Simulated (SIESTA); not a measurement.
Runs of SIESTA 5.4.2 on HgS. Symmetry: P3_221, No. 154, trigonal system. Conventional cell: a = 4.145 Å, b = 4.145 Å, c = 9.496 Å, α = 90.00°, β = 90.00°, γ = 120.00°. Hg (site symmetry 2) has 2 S at 2.37 Å as nearest neighbours. Around S (site symmetry 2) lie 2 Hg at 2.37 Å. Measurements of this composition are mostly on another form, of space group No. 152.

```tsv
task	level	potentials or basis	k mesh	gap on the mesh (eV)	pressure (GPa)	V0 of scaled cells (Å³/atom)	B0 (GPa)	largest force (eV/Å)
band structure	LDA	PseudoDojo 0.4 standard (LDA files), DZP (energy shift 0.003 Ry; two zetas on semicore shells)	8 × 8 × 3	1.33	-1.8	-	-	0.66
equation of state	LDA	PseudoDojo 0.4 standard (LDA files), DZP (energy shift 0.003 Ry; two zetas on semicore shells)	6 × 6 × 2	-	-	(a)	79	-
band structure	PBEsol	PseudoDojo 0.4 standard (PBEsol files), DZP (energy shift 0.003 Ry; two zetas on semicore shells)	8 × 8 × 3	1.38	0.4	-	-	0.78
single point	PBEsol	PseudoDojo 0.4 standard (PBEsol files), DZP (energy shift 0.003 Ry; two zetas on semicore shells)	8 × 8 × 3	1.38	0.4	-	-	0.78
equation of state	PBEsol	PseudoDojo 0.4 standard (PBEsol files), DZP (energy shift 0.003 Ry; two zetas on semicore shells)	8 × 8 × 3	-	-	23.67	(b)	-
```

Alike in all rows: no spin polarisation; cell as given; smearing fermi-dirac 0.05 eV; grid cutoff 800 Ry; energy shift 0.003 Ry.

**Question.** Fill in the values left out.

**Answer.** (a) 22.99; (b) 72.

Caveats: short orbitals over semicore shells can move pressures by several GPa; the valence orbitals were made in a potential fitted to the semicore shell under them, which widens gaps by tenths of an eV or more; the basis of atomic orbitals isn't converged, which shifts pressures, moduli and gaps; spin-orbit coupling is left out, which moves the levels of the heavy elements (some runs); the cell was scaled at fixed shape and fractional positions, which overstates the stiffness of a crystal with free parameters, most of all of layers and chains (some runs); an odd mesh through Γ misses points on the zone boundary, where band edges often lie (some runs).

A k mesh can miss the band edges, and the runs leave out spin-orbit coupling on Hg.

Wall-clock times with 6 atoms in the input: PBEsol single point, 34 s; LDA band structure, 2 min; PBEsol band structure, 2.2 min; PBEsol equation of state, 3.8 min; LDA equation of state, 12 min. They ran on one thread of AMD EPYC 9R45 (Zen 5) or Intel Xeon at 2.5 GHz (Skylake/Cascade Lake). This isn't a like-for-like benchmark. The hosts were shared with other jobs, which can slow a run.
